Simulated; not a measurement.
Electric field gradients in InGa₃N₄

Level of theory: DFT PBEsol, scalar-relativistic, plane waves, PAW. Cutoff 420 eV, 12×12×4 k-points (Γ-centred), fixed occupations. No spin polarisation.

The cell, relaxed at this level:
```
In Ga N
1.0
     3.26399    0.00000    0.00000
    -1.63200    2.82670    0.00000
     0.00000    0.00000   10.71357
In Ga N
1 3 4
Direct
  0.00000 0.00000 0.99786
  0.66667 0.33333 0.25936
  0.66667 0.33333 0.73801
  0.00000 0.00000 0.49855
  0.66667 0.33333 0.07984
  0.66667 0.33333 0.55610
  0.00000 0.00000 0.31671
  0.00000 0.00000 0.79536
```

Spin–orbit coupling is left out, which matters for gradients at heavy nuclei.

Problem. Give V_zz (10²¹ V/m²) and the asymmetry η at each distinct site.

Solution.
```csv
atom,V_zz,η
In (atom 1),3.21,0.00
Ga (atom 2),-0.765,0.00
Ga (atom 3),-1.48,0.00
Ga (atom 4),-1.32,0.00
N (atom 5),2.36,0.00
N (atom 6),-0.449,0.00
N (atom 7),-0.476,0.00
N (atom 8),0.057,0.00
```

Whether InGa3N4 exists in this form wasn't checked.

Cost: 1 run of about 2.5 core-minutes, on Arm Neoverse N1 (shared hosts).